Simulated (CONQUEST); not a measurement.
Crystal: ZnSe (Stilleite).

```xyz
4
Lattice="4.0076 0.0000 0.0000 0.0000 4.0076 0.0000 0.0000 0.0000 5.6676" Properties=species:S:1:pos:R:3 pbc="T T T"
Se    2.0023    4.0012    4.2554
Se    4.0061    1.9974    1.4216
Zn    1.9996    2.0027    2.7832
Zn    4.0034    4.0065    5.6170
```

The cell isn't the ideal one: atoms moved at random, drawn with an rms of 0.05 Å.

Program: CONQUEST 1.3. Alike in all runs: task single point; level PBE; no spin polarisation; cell atoms moved at random, drawn with an rms of 0.05 Å. Hardware: 1 thread of Intel(R) Xeon(R) 6975P-C (Granite Rapids), on a shared host.

Problem. Order these runs on this cell by their wall time, lowest first.
A. potentials or basis PseudoDojo NC PBE, SZ, grid cutoff 120 Ha; k mesh 7 × 7 × 5; smearing fermi-dirac 0.05 eV; solver diagonalisation; SCF tolerance 1e-06
B. potentials or basis PseudoDojo NC PBE, SZ, linear scaling with L range 14 bohr, grid cutoff 120 Ha; smearing none (density matrix without k points); solver linear scaling; SCF tolerance 1e-05
C. potentials or basis PseudoDojo NC PBE, SZ, linear scaling with L range 18 bohr, grid cutoff 120 Ha; smearing none (density matrix without k points); solver linear scaling; SCF tolerance 1e-05

Solution. A (10 s), B (120 s), C (260 s).

Caveats: the atomic basis is small; the density matrix is cut off at a finite range, which raises the energy and shifts forces and pressure (some runs).
